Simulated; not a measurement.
An 18-atom cell of AlPO₄ (P3_121) from a materials database, relaxed with r2SCAN. Space group P3_121 (No. 152), trigonal; conventional cell a = 4.948 Å, c = 10.967 Å, 12.92 Å³ an atom. Al has 4 O at 1.74 Å; P has 4 O at 1.53 Å; O has 1 P at 1.53 Å and 1 Al at 1.74 Å.

```
Al P O
1.0
     4.94797    0.00000    0.00000
    -2.47398    4.28506    0.00000
     0.00000    0.00000   10.96654
Al P O
3 3 12
Direct
  0.46548 0.00000 0.33333
  0.00000 0.46548 0.66667
  0.53452 0.53452 0.00000
  0.46543 0.00000 0.83333
  0.00000 0.46543 0.16667
  0.53457 0.53457 0.50000
  0.25936 0.41419 0.11695
  0.58581 0.84518 0.45029
  0.15482 0.74064 0.78362
  0.84518 0.58581 0.54971
  0.74064 0.15482 0.21638
  0.41419 0.25936 0.88305
  0.41598 0.29390 0.39699
  0.70610 0.12208 0.73033
  0.87792 0.58402 0.06366
  0.12208 0.70610 0.26967
  0.58402 0.87792 0.93634
  0.29390 0.41598 0.60301
```

3 runs of a plane-wave code on this cell differ in the functional (and in the settings that go with it). Levels are in eV from each run's valence top; v1 is the last filled band, c1 the first empty one.

Run A, mean stress -0.1 GPa (compression positive):
```tsv
point	v5	v3	v1	c1	c2	c3
Γ	-0.28	-0.22	-0.09	7.72	9.65	9.65
M	-0.57	-0.25	-0.04	10.10	10.63	10.80
K	-0.50	-0.35	0.00	10.75	10.75	10.91
A	-0.58	-0.19	-0.09	8.30	8.30	10.71
L	-0.54	-0.36	-0.10	10.25	10.57	10.65
H	-0.42	-0.39	-0.17	10.78	10.78	11.05
```

Run B, mean stress +5.4 GPa (compression positive):
```tsv
point	v5	v3	v1	c1	c2	c3
Γ	-0.26	-0.21	-0.08	5.88	7.75	7.75
M	-0.54	-0.24	-0.03	8.13	8.63	8.78
K	-0.47	-0.33	0.00	8.77	8.77	8.79
A	-0.55	-0.17	-0.08	6.45	6.45	8.76
L	-0.52	-0.34	-0.09	8.27	8.52	8.71
H	-0.40	-0.37	-0.16	8.71	8.71	9.14
```

Run C, mean stress -0.2 GPa (compression positive):
```tsv
point	v5	v3	v1	c1	c2	c3
Γ	-0.28	-0.22	-0.09	8.48	10.43	10.43
M	-0.57	-0.25	-0.04	10.87	11.41	11.59
K	-0.50	-0.35	0.00	11.53	11.53	11.69
A	-0.59	-0.19	-0.09	9.07	9.07	11.48
L	-0.55	-0.36	-0.10	11.02	11.35	11.44
H	-0.42	-0.40	-0.17	11.56	11.56	11.82
```

**Question.** Match the runs to PBE, HSE06, PBE0.

**Answer.** A is HSE06, B is PBE, C is PBE0. In order of the gap: PBE 5.88, HSE06 7.72, PBE0 8.48 eV.

The values are computed, spin-unpolarised, and not measurements.

The program warns that its thresholds are loose for a hybrid's stress.

The meshes of the hybrids are coarse, so their gaps aren't converged to the digits shown.

Wall times with 18 atoms in the input: PBE band structure, 5.8 s; r2SCAN relaxation, 19 s; PBE relaxation, 21 s; HSE06 single point, 1.8 min; PBE0 single point, 1.9 min. They ran on one NVIDIA H100 GPU, with 2 threads of AMD EPYC 7R13 (Zen 3). Each time covers all that its run computed. The hosts were shared with other jobs. The program was a development build.
